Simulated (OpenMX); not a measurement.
AlAs:

```
As Al
1.0
     0.00000    2.83040    2.83040
     2.83040    0.00000    2.83040
     2.83040    2.83040    0.00000
As Al
1 1
Cartesian
  4.2456 4.2456 4.2456
  0.0000 0.0000 0.0000
```

Base run:

| Property | Result |
| --- | --- |
| Program | OpenMX 3.8.5 |
| Functional | PBE |
| Potentials or basis | OpenMX 2013 PBE set, As7.0-s3p2d2, Al7.0-s2p2d1, grid cutoff 500 Ry |
| k mesh | 5 × 5 × 5 |
| Occupations | fermi-dirac, width 0.05 eV |
| Spin | non-collinear spin, zero start |
| Starting moments | [[0.0, 0.0, 0.0], [0.0, 0.0, 0.0]] μB |

Its results: band gap on the k mesh 1.74 eV, indirect (least direct gap 2.26 eV); net moment 0.00 μB per cell.

Q: The run is repeated on the same cell with these changes: spin from non-collinear spin, zero start to non-collinear spin, zero start, spin-orbit coupling. What comes out?

A: Band gap on the k mesh 1.65 eV, indirect (least direct gap 2.17 eV); net moment 0.00 μB per cell.

Spin-orbit coupling splits the band edges, which narrows the gap.

Caveats: the mesh misses the band edges, which the band path finds closer together; the basis of atomic orbitals isn't converged, which shifts pressures, moduli and gaps; total energies with and without spin-orbit coupling shouldn't be compared in this program (some runs).

Wall times with 2 atoms in the input: PBE band structure, 2.7 min; PBE band structure with spin-orbit coupling, 3 min. They ran on one thread of Intel Xeon Platinum 8375C (Ice Lake). Launch command: `openmx AlAs.dat -nt 1 > AlAs.std`. This isn't a like-for-like benchmark. The hosts were shared, so the times are rough.
